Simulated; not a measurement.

The task, for LiPd: get the zone-centre modes and read the electric field gradients at the nuclei.

Computed with an electronic-structure code (DFT PBE, scalar-relativistic, plane waves, PAW, unless a step's input says otherwise).

2 further runs of the same task are left out: 2 set aside as unsound or not needed.

## (1) The structure to begin with

Symmetry: P-6m2, No. 187, hexagonal system. The conventional cell has a = 2.796 Å, b = 2.796 Å, c = 4.176 Å, α = 90.00°, β = 90.00°, γ = 120.00°. Around Li (site symmetry -6m2) lie 6 Pd at 2.64 Å and 6 Li at 2.80 Å. Pd (site symmetry -6m2) has 6 Li at 2.64 Å and 6 Pd at 2.80 Å as nearest neighbours.

Structure file:

```
CELL_PARAMETERS angstrom
2.79582 0.00000 0.00000
-1.39791 2.42125 0.00000
0.00000 0.00000 4.17568
ATOMIC_POSITIONS crystal
Li 0.00000 0.00000 0.00000
Pd 0.33333 0.66667 0.50000
```

This cell was relaxed beforehand with the same method: volume 14.13 Å³/atom, gap on the mesh none (metal).

## (2) Linear response at Γ

Contents of input.yaml:

```yaml
crystal:
  lattice:
    - [2.7958156272, 0.0, 0.0]
    - [-1.3979078136, 2.4212473574, 0.0]
    - [0.0, 0.0, 4.1756830843]
  atoms:
    - { symbol: Li, position: [0.0, 0.0, 0.0] }
    - { symbol: Pd, position: [0.3333333333, 0.6666666667, 0.5] }
basis:
  ecutwfc: 420
kpoints:
  mp_grid: { grid: [18, 18, 10] }
hamiltonian:
  xc: pbe
scf:
  occupations: { method: fermi_dirac, width: 0.15 }
output:
  eigenvalues: true
phonons:
  method: dfpt
  eigenvectors: true
```

Run with:

```
dft run input.yaml --threads 1 --pin off --max-ram 2560MiB --backend cpu --events-out ev --progress --plain --runs-dir out
```

The program printed (excerpt; [...] marks lines left out):

```text
Warning: RAYON_NUM_THREADS=1 ignored (pool sized by the plan → 1); use --threads N
zone centre: on kpoints.mp_grid the ground state, and the responses unless they are solved on pairs of k-points, stand on 546 of the mesh's 3240 k-points, reduced under 4 symmetry operations, with k and −k counted as one. Each operation leaves every solved displacement unchanged or reverses it
[...]
Pseudopotentials: kind: paw
Pseudopotential: Li, paw, valence charge 3, recommended cutoff 420 eV (normal), Li.paw
Pseudopotential: Pd, paw, valence charge 18, recommended cutoff 420 eV (normal), Pd.paw
Functional definition: PBE
[...]
Crystal: 2 atoms, lattice volume = 28.267 Å³
Basis set: ecut = 420 eV, 577 PW (Γ), exchange–correlation on 40×40×60 points (8 copies of the dense FFT grid, shifted against one another)
Bands: 15, of which v1, the nominal top of the filled ones, is band 11 counted from 1 (10 counted from 0)
Symmetry: 12 space group operations
k-points: 546 of 3240 (irreducible under 4 space group operations, time reversal used)
[...]
SCF iter   1: F=—  HF=-7178.439730 eV  |F-HF|=—  |Δ(HF+E_count)|=         —  Δρ=1.90e-3  dr2=5.44e-4  ethr=1.77e-3  ⟨swp⟩=5.0  Hψ=42427  notcnv=0
[...]
SCF iter   8: F=-7178.439950 eV  HF=-7178.439950 eV  |F-HF|=0.00e0  |Δ(HF+E_count)|=  3.64e-12  Δρ=4.07e-8  dr2=3.64e-13  ethr=1.00e-12  ⟨swp⟩=5.0  Hψ=29918  notcnv=0
[...]
SCF converged after 8 iterations
Free energy (F): -7178.439950 eV
[...]
E sigma→0 (E₀):  -7178.415736 eV
Entropy (-TS):   -0.048428 eV (-24.214 meV/atom)
Fermi energy:    11.425471 eV
[...]
--- Band table (eV; the first three rows and the last of 546) ---
  k-point 0: bands = ["-72.5976", "-38.3059", "-38.2009", "-38.2009", "-34.1943", "5.6522", "7.6680", "8.9447", "8.9447", "10.3652", "10.3652", "12.7148", "18.9184", "27.5824", "27.5824"]
[...]
--- Phonons (Γ-DFPT): 4 representative perturbations + reference, on 546 of 3240 k-points (Σ response iterations 14) ---
  k mesh reduced under 4 symmetry operations, with k and −k counted as one. Each operation leaves every solved displacement unchanged or reverses it
  ASR residual: 4.201e-4 → 0.000e0 eV/Å²; symmetrization residual: 7.544e-7 eV/Å²
  ASR residual per site (eV/Å²): 3.41e-5 4.20e-4
  Γ frequencies (cm⁻¹): 0.00 0.00 0.00 187.08 187.08 387.58
  non-analytic LO–TO correction: not included (Born effective charges unavailable; polar crystals: no LO–TO splitting at Γ)
```

Run time: 73 s. Hardware: 1 thread of Intel Xeon Platinum 8488C (Sapphire Rapids), shared host; peak memory 0.95 GiB.

The optical modes at Γ, the three translations left out (i: imaginary):

```csv
cm⁻¹,THz,modes
187,5.61,2
388,11.62,1
```

Displacements in the lowest optical mode (187 cm⁻¹), eigenvector over the root of the mass, scaled so that the longest move is 1. It is one member of a degenerate level, so its direction within the level is arbitrary.

```
atom     x      y     z
 Li1  0.00   1.00  0.00
 Pd2  0.00  -0.07  0.00
```

Displacements in the highest mode (388 cm⁻¹), eigenvector over the root of the mass, scaled so that the longest move is 1.

```csv
atom,x,y,z
Li1,0.00,0.00,-1.00
Pd2,0.00,0.00,0.07
```

## (3) Field gradients

Changes to input.yaml since step 2:

```diff
@@ -17,5 +17,11 @@
 output:
+  forces: true
+  stress: true
   eigenvalues: true
-phonons:
-  method: dfpt
-  eigenvectors: true
+  efg: {}
+checkpoint:
+  read: start.run
+  write: ck
+  compress: false
+  write_wavefunctions: false
+  write_every: 100000
```

Run with:

```
dft run input.yaml --threads 1 --pin off --max-ram 2560MiB --backend cpu --events-out ev --progress --plain --runs-dir out
```

The program printed (excerpt; [...] marks lines left out):

```text
Warning: RAYON_NUM_THREADS=1 ignored (pool sized by the plan → 1); use --threads N
Pd: output.efg is read without spin–orbit coupling, which moves field gradients at and beside such atoms by some per cent and up to a factor of two; PAW files take it under magnetization.noncollinear and magnetization.spin_orbit
[...]
[... 4 set-up lines as earlier in the session ...]
[...]
Crystal: 2 atoms, lattice volume = 28.267 Å³
Basis set: ecut = 420 eV, 577 PW (Γ), exchange–correlation on 40×40×60 points (8 copies of the dense FFT grid, shifted against one another)
Bands: 15, of which v1, the nominal top of the filled ones, is band 11 counted from 1 (10 counted from 0)
[... 1 set-up line as earlier in the session ...]
[...]
Entropy (-TS):   -0.048428 eV (-24.214 meV/atom)
Fermi energy:    11.425483 eV
[...]
--- Forces (eV/Å), atoms counted from 1 ---
  atom   1  Li    -0.00000000    -0.00000000     0.00000000
  atom   2  Pd     0.00000000     0.00000000     0.00000000
[...]
--- Stress (GPa, compression-positive) ---
        0.001094       0.000000       0.000000
       -0.000000       0.001094       0.000000
        0.000000       0.000000      -0.001528
  P = ⅓ Tr σ = 0.0002 GPa (0.002 kbar)
--- PAW observables at the nuclei: V_zz in 10²¹ V/m², potentials from the cell's mean, atoms counted from 1 ---
  atom   1  Li V_zz =    -0.201586   η = 0.0000   by run symmetry: allowed
            electrostatic potential = -173.723865 V   contact ρ = none
  atom   2  Pd V_zz =    +8.637567   η = 0.0000   by run symmetry: allowed
            electrostatic potential = -7246.467155 V   contact ρ = none
--- Band table (eV; the first three rows and the last of 222) ---
  k-point 0: bands = ["-72.5976", "-38.3058", "-38.2009", "-38.2009", "-34.1943", "5.6522", "7.6680", "8.9447", "8.9447", "10.3652", "10.3652", "12.7148", "18.9184", "27.5824", "27.5824"]
[...]
```

Run time: 5.5 s. Hardware: 1 thread of Intel Xeon Platinum 8488C (Sapphire Rapids), shared host; peak memory 0.49 GiB.

One row a distinct site:

| atom | V_zz (10²¹ V/m²) | η |
| --- | --- | --- |
| Li1 | -0.202 | 0.00 |
| Pd2 | 8.64 | 0.00 |

## (4) Summary of results

```
             quantity                  value
   optical modes at Γ        187 to 388 cm⁻¹
largest V_zz, in size  8.64 ×10²¹ V/m² at Pd
```

What this shows: No zone-centre mode is imaginary. That tests stability at Γ alone. The largest field gradient is at Pd2 (8.64 ×10²¹ V/m²); where the nucleus has a quadrupole moment, the product sets the coupling seen in NMR or NQR. η is zero at all sites: each lies on an axis of threefold or higher symmetry, or has no gradient. Spin-orbit coupling is left out, which matters for gradients at heavy nuclei. In a metal such response values depend on mesh and smearing, which were not converged here.
